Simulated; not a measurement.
## CaGe2: how the plane-wave cutoff moves the results

Method: DFT PBE, scalar-relativistic, plane waves, PAW.

```
Ca Ge
1.0
     1.98769    1.14759    5.24761
    -1.98769    1.14759    5.24761
     0.00000   -2.29518    5.24761
Ca Ge
1 2
Cartesian
  0.0000 0.0000 0.0000
  0.0000 0.0000 12.5710
  0.0000 0.0000 3.1718
```

* Γ-centred k-mesh: 12×12×12
* occupation rule: Gaussian smearing, 0.1 eV
* spin treatment: unpolarised
* valence charge of the PAW sets: Ca 10, Ge 14

The atoms stay fixed while the plane-wave cutoff is varied. ΔE is the energy extrapolated to zero smearing, less that of the reference run (600 eV). The cell isn't necessarily relaxed at this level. Pressure is positive in compression and holds a correction for the finite cutoff (Pulay stress).

Question: One run gave ΔE = 887 meV/atom and P = 1.10 GPa. Which plane-wave cutoff did it use, of 200, 250, 300, 350, 420, 500?

Answer: 250 eV. All runs:

```
cutoff (eV)  ΔE (meV/atom) P (GPa) largest change of a force component (eV/Å) plane waves at Γ
        200           6163     3.30                                       0.130               451
        250            887     1.10                                       0.056               637
        300           94.5     1.35                                       0.011               837
        350           6.76     1.30                                       0.003              1061
        420           0.86     1.28                                       0.000              1433
        500           0.16     1.28                                       0.000              1837
        600           0.00     1.28                                       0.000              2391
```

Timing: 7 timed runs behind this (PBE single point; inputs of 3 atoms) needed 4.2 to 15 s of wall time each (median 6.3 s), on 2 threads (processor not recorded). The program was a development build.
